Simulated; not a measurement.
**Does Cs3Bi2Br9 in P-3m1 form from BiBr3 and CsBr?**

Plane-wave DFT with scalar-relativistic PAW potentials, cutoff 420 eV, Γ-centred meshes chosen by cell and gap, Gaussian smearing with energies taken to zero width. Every cell was relaxed (cell and atoms) in a run of its own, within the symmetry of its start. Functional: PBE.

The ternary relaxed to P-3m1, 14 atoms in the computed cell, a = 8.207 Å, c = 10.118 Å; sites (symmetry × multiplicity) Cs -3m. × 1 + 3m. × 2, Bi 3m. × 2, Br .2/m. × 3 + .m. × 6.

Total energies hold large constants for each element; a whole number of eV per atom of each element is taken off below, which cancels in a balanced reaction.

| compound | lowest structure computed | structures tried | V (Å³/atom) | gap on mesh (eV) | E (eV per formula unit, common shift removed) |
| --- | --- | --- | --- | --- | --- |
| Cs3Bi2Br9 | P-3m1 | 1 | 42.16 | 2.61 | -17.8433 |
| BiBr3 | C2/m | 5 | 43.36 | 2.89 | -3.1827 |
| CsBr | Fm-3m | 4 | 50.01 | 4.29 | -3.5624 |

Question: Balance the reaction and work out its energy at 0 K.

Answer: The balance is 2 BiBr3 + 3 CsBr → Cs3Bi2Br9. ΔE = -0.791 eV per formula unit, -56 meV/atom, and the volume changes by -8.8 %. The ternary lies below these binaries, so it can form from them; whether it is stable also hangs on other ternaries and on other oxidation states, which this balance leaves out. Against the elements it is bound by 1.27 eV/atom, 23 times the size of this reaction energy: most of the binding is already in the binaries, and stability is decided by the small rest. A lower form of a binary that wasn't tried would raise the value, and a lower form of the ternary would lower it. This functional puts CsBr lowest in Fm-3m, which isn't its usual phase at room temperature.

Spin-orbit coupling is left out, which matters for the bands of heavy elements. An odd mesh misses points on the zone edge, so a gap read on it can be too wide. Each cell of BiBr3 holds layers, and where no dispersion correction was added their binding is poorly described. For Tl, Pb and Bi spin-orbit coupling shifts energies too.

Run times: 6 timed runs behind this took 4.6 s to 3 min of wall time each (median 15 s), on 1 to 4 threads of Arm Neoverse V1 or Intel Xeon Platinum 8259CL (Skylake/Cascade Lake), where recorded. Launch command of the longest: `dft run input.yaml --threads 1 --pin off --max-ram 2560MiB --backend cpu --events-out ev --progress --plain --runs-dir out`. Some hosts were shared, so the times are rough. The program was a development build.
